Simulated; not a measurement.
# ZrSeS: the cell at several levels of theory, part 3 of 3

Plane waves. Earlier steps stand in the parts before.

## 4. Relaxing with PBE-D4

File input.yaml:

```yaml
crystal:
  lattice:
    - [3.6857623727, 0.0, 0.0]
    - [-1.8428811863, 3.1919638471, 0.0]
    - [0.0, 0.0, 5.887857282]
  atoms:
    - { symbol: Zr, position: [0.6666666667, 0.3333333333, 0.0135983835] }
    - { symbol: Se, position: [0.3333333333, 0.6666666667, 0.7338587015] }
    - { symbol: S, position: [0.0, 0.0, 0.252542925] }
kpoints:
  mp_grid: { grid: [12, 12, 4] }
hamiltonian:
  xc: pbe
  dispersion: d4
scf:
  occupations: { method: fermi_dirac, width: 0.02 }
relax:
  f_tol: 0.005
  cell: {}
output:
  write_density: true
  write_potential: true
  elf: true
  volumetric_format: npy
```

On the command line:

```
> dft run input.yaml --threads 2 --pin off --max-ram 2211MiB --backend cpu --events-out ev --progress --plain --runs-dir out
```

Standard output, cut to the lines that bear on the results:

```text
Warning: RAYON_NUM_THREADS=2 ignored (pool sized by the plan → 2); use --threads N
[...]
Pseudopotentials: kind: paw
Pseudopotential: Zr, paw, valence charge 12, recommended cutoff 420 eV (normal), Zr.paw
Pseudopotential: Se, paw, valence charge 16, recommended cutoff 420 eV (normal), Se.paw
Pseudopotential: S, paw, valence charge 6, recommended cutoff 420 eV (normal), S.paw
Functional definition: PBE
[...]
Crystal: 3 atoms, lattice volume = 69.270 Å³
[...]
  cell:  # Å, volume = 70.9361 Å³
    - [3.699787059619374, -2.8977360204307563e-11, -1.3827498328271734e-33]
    - [-1.849893529784592, 3.2041095822377983, 7.876353809908672e-33]
    - [-2.2088872935159396e-33, 1.325332376109564e-32, 5.983883141334742]
  atoms:
    - { symbol: Zr, position: [0.6666666666666666, 0.33333333333333326, 0.013618168913106611] }
    - { symbol: Se, position: [0.3333333333333333, 0.6666666666666665, 0.738661264299129] }
    - { symbol: S, position: [6.377092312478356e-34, -1.6391506711415984e-33, 0.24772057678776419] }
```

It took 32 s on 2 threads of Arm Neoverse V2, shared host; peak memory 0.47 GiB.

Ionic steps:

| step | energy change (meV/atom) | largest force (eV/Å) | pressure (GPa) | volume (Å³/atom) |
| --- | --- | --- | --- | --- |
| 1 | 0.0 | 0.0195 | 0.66 | 23.090 |
| 2* | 0.5 | 0.1587 | -0.10 | 24.034 |
| 3 | -0.7 | 0.1452 | -0.38 | 23.521 |
| 4 | -1.2 | 0.0187 | 0.06 | 23.632 |
| 5 | -1.2 | 0.0070 | -0.03 | 23.655 |
| 6 | -1.2 | 0.0000 | 0.00 | 23.645 |
| 7 | -1.2 | 0.0001 | 0.00 | 23.645 |

A star marks a trial step that the optimiser took back.

Step 7 solves the same cell on a plane-wave basis chosen anew, so the energy can jump there without a move.

The table lists every geometry solved, with passes on a fresh basis, whose energies don't compare exactly with the rows above.

|  | before | after | change |
| --- | --- | --- | --- |
| a (Å) | 3.686 | 3.700 | +0.38 % |
| c (Å) | 5.888 | 5.984 | +1.63 % |
| volume (Å³/atom) | 23.090 | 23.645 | +2.41 % |
| shortest distance (Å) | 2.551 | 2.554 | +0.14 % |
| space group | P3m1 | P3m1 | same |

Density in a lattice plane of the grid's cell (edges 3.70 and 5.98 Å, at 0.333 of the third edge), which holds Zr.

Ten even steps from ' ' (0.01 e/Å³) to '@' (3.98 e/Å³):
```
            ..++%%@@@@##--..
              ::==++++--..  
                ........    
                            
    ....                    
                            
                            
                            
                            
                            
                            
                            
                            
                            
                            
                            
              ..::----::..  
            ..--##%%%%++::..
            ::**@@@@@@@@==..
            ::##@@%%%%@@++..
```
Columns run along the first of these edges and rows up along the second, over one cell in 14 and 20 even steps from the bottom left corner. Atoms in the plane (fractional): Zr at (0.67, 0.01).

ELF in the same plane.

Ten even steps from '0' (0.01) to '9' (0.81):
```
12332149978983
35664226999842
67887522333223
88888752100126
89998863100147
88998763101146
78888642100135
56776421000013
22332110000001
00000000000000
01111000000000
34554310000012
67887631000024
89999752000136
89999852000136
79998631111114
57887423677532
24664138999972
12331159845984
11221169613894
```
Columns run along the first of these edges and rows up along the second, over one cell in 14 and 20 even steps from the bottom left corner. Atoms in the plane (fractional): Zr at (0.67, 0.01).

Both are smooth fields of the valence electrons: close to the nuclei they are not physical.

Outside the cores ELF peaks at 0.91 beside S, off the lines to its neighbours, 0.9 Å from S; 0.86 beside Se, off the lines to its neighbours, 0.8 Å from Se.

## 5. The cells side by side

What follows sums up all 3 parts.

| level | a (Å) | c (Å) | volume (Å³/atom) | space group | SCF geometries |
| --- | --- | --- | --- | --- | --- |
| PBE-D3(BJ) | 3.686 | 5.888 | 23.090 | P3m1 | 8 |
| r2SCAN+rVV10 | 3.731 | 6.027 | 24.216 | P3m1 | 7 |
| PBE-D4 | 3.700 | 5.984 | 23.645 | P3m1 | 7 |

In words: The first relaxation changed the volume by -8.8 % from the start. The volume runs from PBE-D3(BJ) (least) to r2SCAN+rVV10 (most), a spread of 4.9 %, or 1.6 % in length if all axes shared it alike.
